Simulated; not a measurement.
**Two states of BaMnO₃**

```yaml
crystal:
  lattice:
    - [2.83422, 4.90902, 0.00000]
    - [-2.83422, 4.90902, 4.78443]
    - [5.66844, 0.00000, 4.78443]
  atoms:
    - { symbol: Ba, position: [0.12500, 0.54170, 0.20830] }
    - { symbol: Ba, position: [0.62500, 0.04170, 0.70830] }
    - { symbol: Ba, position: [0.37495, 0.95835, 0.29165] }
    - { symbol: Ba, position: [0.87495, 0.45835, 0.79165] }
    - { symbol: O, position: [0.11200, 0.20400, 0.04600] }
    - { symbol: O, position: [0.61200, 0.70400, 0.54600] }
    - { symbol: O, position: [0.12500, 0.03300, 0.71700] }
    - { symbol: O, position: [0.62500, 0.53300, 0.21700] }
    - { symbol: O, position: [0.13800, 0.70400, 0.54600] }
    - { symbol: O, position: [0.63800, 0.20400, 0.04600] }
    - { symbol: O, position: [0.38800, 0.29600, 0.45400] }
    - { symbol: O, position: [0.88800, 0.79600, 0.95400] }
    - { symbol: O, position: [0.37500, 0.46700, 0.78300] }
    - { symbol: O, position: [0.87500, 0.96700, 0.28300] }
    - { symbol: O, position: [0.36200, 0.79600, 0.95400] }
    - { symbol: O, position: [0.86200, 0.29600, 0.45400] }
    - { symbol: Mn, position: [0.00000, 0.00000, 0.00000] }
    - { symbol: Mn, position: [0.50000, 0.50000, 0.50000] }
    - { symbol: Mn, position: [0.25000, 0.75000, 0.75000] }
    - { symbol: Mn, position: [0.75000, 0.25000, 0.25000] }
```

Method: PBE, with U_eff = 6.67 eV on Mn d (all-electron-ortho-atomic projectors); PAW, plane waves to 420 eV, 4×3×3 (shifted by 0, 0.5, 0.5 steps) mesh, cold occupations (width 0.0112 eV), atoms fixed.

State A: Mn17 down, Mn18 down, Mn19 up, Mn20 up (collinear spin). State B: Mn17 up, Mn18 up, Mn19 up, Mn20 down (collinear spin).

Q: Compare the two self-consistent states.

A: State A is lower by 5.5 meV an atom at zero smearing.

| state | free energy (meV/atom) | largest moment in a small sphere (μB) | net moment (μB/cell) | gap on mesh (eV) | pressure (GPa) | largest force (eV/Å) |
| --- | --- | --- | --- | --- | --- | --- |
| A | 0.0 | 3.03 | 0.00 | 1.67 | 4.9 | 0.91 |
| B | 5.5 | 3.11 | 6.00 | 1.56 | 5.5 | 0.91 |

Origin: a database entry at a rescaled volume. Caveats: an odd or shifted mesh can miss the band edges, so this level's true gap may be smaller.

Run times: of two timed runs behind this (inputs of 20 atoms), the shorter took 62 s of wall time and the longer 76 s, on 4 threads (processor not recorded). The program was a development build.
